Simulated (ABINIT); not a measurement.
**LaF3: single point with PBE**

LaF3:

```
La F
1.0
    -1.94111    1.94111    3.33481
     1.94111   -1.94111    3.33481
     1.94111    1.94111   -3.33481
La F
1 3
Direct
  0.00000 0.00000 0.00000
  0.25000 0.75000 0.50000
  0.50000 0.50000 0.00000
  0.75000 0.25000 0.50000
```

Measurements of this composition are mostly on another form, of space group No. 165.

| Property | Result |
| --- | --- |
| Program | ABINIT 10.8.3 (patched build) |
| Task | single point |
| Functional | PBE |
| Potentials or basis | JTH PAW PBE v2.0 |
| Cutoff | 626 eV |
| k mesh | 10 × 10 × 10 |
| Occupations | fermi-dirac, width 0.05 eV |
| Spin | no spin polarisation |
| Fine-grid cutoff | 1224.51 eV |

* Pressure: 0.9 GPa
* Band gap on the k mesh: 4.97 eV, direct
* Valence electrons inside the program's atomic spheres: La 7.75; F 5.69, 5.65

Levels at points of the mesh, in eV from the valence-band top:
```tsv
k point	band 13	band 14	band 15	band 16	band 17	band 18	band 19	band 20
(0.00, 0.00, 0.00)	-2.11	-0.39	-0.39	-0.06	5.26	5.28	5.30	5.30
(0.50, 0.00, 0.00)	-1.80	-1.09	-0.89	-0.17	5.02	5.16	5.19	5.27
(0.50, 0.50, 0.00)	-1.35	-1.02	-0.44	0.00	4.97	5.13	5.21	5.30
(0.50, 0.50, 0.50)	-1.65	-0.78	-0.78	-0.74	5.11	5.19	5.33	5.33
```

Run time: 3.5 min on 1 thread of Arm Neoverse V2 (shared host), peak memory 0.29 GiB.

Caveat: spin-orbit coupling is left out, which moves the levels of the heavy elements. A k mesh can miss the band edges.
